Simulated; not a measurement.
**P: the effect of functional**

Slab: P, a slab with vacuum.

```xyz
4
Lattice="3.2837 0.0000 0.0000 0.0000 34.8570 0.0000 0.0000 0.0000 4.6321" Properties=species:S:1:pos:R:3 pbc="T T T"
P     1.6419   33.8204    4.2052
P     1.6419    1.0366    0.4268
P     0.0000    1.0366    1.8892
P     0.0000   33.8204    2.7429
```

The slab is cut from a database's or a generator's crystal, which needn't be the stable form of the element.

Alike in all runs:

- Program: an electronic-structure code
- Task: band structure
- Potentials or basis: all-electron LAPW, scalar-relativistic
- Basis error allowed: 0.002 eV/atom
- k mesh: 8 × 1 × 6
- Occupations: fermi-dirac, width 0.05 eV
- Spin: no spin polarisation

```tsv
functional	cutoff	gap on the mesh (eV)	largest force (eV/Å)
PBEsol	224 eV (chosen from the basis error)	0.89	0.27
LDA	224 eV (chosen from the basis error)	0.85	0.17
r2SCAN	223 eV (chosen from the basis error)	?	?
```

Question: What does the run with functional r2SCAN give?

Answer: gap on the mesh 1.11 eV; largest force 0.10 eV/Å.

Wall times with 4 atoms in the input: PBEsol band structure, 75 s; LDA band structure, 78 s; r2SCAN band structure, 84 s. They ran on 2 threads of Arm Neoverse V1. The times give a sense of scale, and aren't a controlled comparison. The hosts were shared, and the program was a development build.
